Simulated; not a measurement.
Computed with DFT PBE, scalar-relativistic, plane waves, PAW.

Plane waves to 420 eV, a k mesh through Γ of 9×9×6 on the computed 3-atom cell and Gaussian smearing (0.02 eV); no spin polarisation.

Structure with the computed forces (eV/Å) in the last three columns:

```xyz
3
Lattice="3.4134 0.0844 -0.0352 -1.6336 3.1037 0.1437 -0.0586 0.2422 5.8834" Properties=species:S:1:pos:R:3:forces:R:3 pbc="T T T" pressure_GPa=16.07
Hf    0.0000    0.0000    0.0000    0.0000    0.0000    0.0000
S     1.6180    1.2784    4.5279    0.0550    1.4870   -1.9890
S     0.1033    2.1520    1.4640   -0.0550   -1.4870    1.9890
```

Stress tensor (GPa, compression positive):

```
 24.58  -2.49  -0.43
 -2.49   8.32 -10.47
 -0.43 -10.47  15.30
```

Spin–orbit coupling is left out, which can shift energies with elements as heavy as these. The cell holds layers, and where no dispersion correction was added their binding is poorly described.

The PBE single point behind this (3 atoms in its input) took 24 s (wall time) on one thread (processor not recorded). The program was a development build.
